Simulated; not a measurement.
CsH single point

The input, for the program (plane waves, PAW):

```yaml
crystal:
  lattice:
    - [0.0, 3.211405, 3.211405]
    - [3.211405, 0.0, 3.211405]
    - [3.211405, 3.211405, 0.0]
  atoms:
    - { symbol: Cs, position: [0.0, 0.0, 0.0] }
    - { symbol: H, position: [0.5, 0.5, 0.5] }
  symmetry: { tolerance: 0.0003 }
kpoints:
  mp_grid: { grid: [7, 7, 7], shift: [0, 0, 0] }
  band_path:
    path:
      - [0.0, 0.0, 0.0]
      - [0.5, 0.0, 0.5]
      - [0.625, 0.25, 0.625]
      - [0.375, 0.375, 0.75]
      - [0.0, 0.0, 0.0]
      - [0.5, 0.5, 0.5]
      - [0.5, 0.25, 0.75]
      - [0.5, 0.0, 0.5]
    npoints: 8
magnetization:
  spin_polarized: false
scf:
  occupations: { method: fermi_dirac, width: 0.0152 }
  lower_state_search: "off"
  max_iter: 200
hamiltonian:
  pseudopotentials: { kind: paw }
  xc: pbe
basis:
  ecutwfc: 420
  fft_grid_basis: typed
output:
  forces: true
  stress: true
  eigenvalues: true
  bader: true
  populations: true
  elf: true
  write_potential: true
  volumetric_format: npy
  dos:
    e_range: [-12, 8]
    de: 0.05
    projected: { site_lists: { Cs: [Cs], H: [H] } }
checkpoint:
  read: saved_state
```

The saved state is an earlier solution for the same cell, perhaps on another mesh. 

Excerpt of what it printed:

```
Pseudopotentials: kind: paw
Pseudopotential: Cs, paw, valence charge 9, recommended cutoff 420 eV (normal), Cs.paw
Pseudopotential: H, paw, valence charge 1, recommended cutoff 420 eV (normal), H.paw
Functional definition: PBE
  exchange = pbe_x(kappa = kappa, mu = beta*pi^2/3)
  correlation = pbe_c(beta = beta)
Crystal: 2 atoms, lattice volume = 66.239 Å³
Basis set: ecut = 420 eV, 1291 PW (Γ), exchange–correlation on 64×64×64 points (8 copies of the dense FFT grid, shifted against one another)
Bands: 9, of which v1, the nominal top of the filled ones, is band 5 counted from 1 (4 counted from 0)
Symmetry: 48 space group operations
Space group: Fm-3m (ITA 225), of the structure as read, at distance tolerance 1.2e-3 Å
k-points: 20 of 343
Initial density: read from a saved state, or passed on in memory by an earlier SCF of this step, an earlier step, the calling program or the single point that the run made first
Functional: x = pbe(κ = 0.804, μ = 0.2195), c = pbe(β = 0.0667)
SCF iter   1: F=—  Δρ=8.91e-5  dr2=2.64e-6
SCF iter   2: F=—  Δρ=4.46e-5  dr2=2.45e-7
SCF iter   3: F=-5686.9574 eV  Δρ=1.71e-5  dr2=3.78e-8
Free energy (F): -5686.9574 eV
Harris-Foulkes:  -5686.9574 eV  (|F-HF|=2.33e-6)
Internal energy: -5686.9574 eV  (E = F + TS)
E sigma→0 (E₀):  -5686.9574 eV
Fermi energy:    4.3066 eV
--- Per-component energies (eV) ---
  E_band       = -62.0469
  E_kinetic    = 155.2477
  E_local      = -270.0220  (includes V_loc(G=0)·N_el)
  E_nonlocal   = 31.3918
  E_hartree    = 90.3559
  E_xc         = -183.3841
  E_vxc        = -138.1419  (∫ρ·V_xc dr)
  E_paw        = -5067.1163  (= ΣΔE_a)
  E_vpaw       = -21.2333  (= ΣTr[D̂ρ^β])
  E_aug_tail   = -0.0011  (compensation charges beyond the density's cutoff)
  E_ewald      = -443.4293
  E_smearing   =  0.0000  (= −TS)
--- Stress (GPa, compression-positive) ---
        0.0519       0.0000       0.0000
        0.0000       0.0519       0.0000
        0.0000       0.0000       0.0519
  P = ⅓ Tr σ = 0.0519 GPa (0.519 kbar)
```

Total energies depend on the potentials used, so only differences within one code and one set of settings carry meaning.

Origin: a database entry at a rescaled volume.

Time and hardware: the run behind this (2 atoms in its input, 3 SCF iterations) took 8.8 s on one thread (processor not recorded). The program was a development build.
